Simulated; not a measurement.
LiC (Immm), random displacements

Method: DFT PBEsol, scalar-relativistic, plane waves, PAW. The runs took a 420 eV cutoff, a Γ-centred 8×8×8 mesh and Gaussian smearing (0.05 eV). No spin polarisation. Energies are free energies at this smearing, counted from the undisturbed cell; pressure is positive in compression.

The starting cell (relaxed at this level; it needn't be the usual structure):

```yaml
crystal:
  lattice:
    - [-1.78655, 2.40274, 2.65248]
    - [1.78655, -2.40274, 2.65248]
    - [1.78655, 2.40274, -2.65248]
  atoms:
    - { symbol: Li, position: [0.73854, 0.23854, 0.50000] }
    - { symbol: Li, position: [0.26146, 0.76146, 0.50000] }
    - { symbol: C, position: [0.13078, 0.00000, 0.13078] }
    - { symbol: C, position: [0.86922, 0.00000, 0.86922] }
```

After a displacement of all atoms with no net shift, the run gives ΔE = 162.1 meV/atom; stress (xx, yy, zz, yz, xz, xy; compression positive) (0.16, 44.83, 0.03, -4.75, 0.12, -2.46) GPa; gap on the mesh 3.64 eV.

```csv
atom,Fx (eV/Å),Fy,Fz
Li1,-0.120,0.011,-0.236
Li2,-0.249,-0.214,0.224
C3,-0.208,12.159,-0.885
C4,0.577,-11.956,0.898
```

(1) Which displacements (Å, in the unstrained cell) and strain were applied?

Results:

(1)
```tsv
atom	ux	uy	uz
Li1	0.01	0.00	0.03
Li2	0.06	0.05	-0.02
C3	-0.06	-0.08	-0.06
C4	-0.01	0.04	0.05
```
The cell is not strained.

Cost: 1 run of about 0.2 core-minutes, on Arm Neoverse V1 (shared hosts).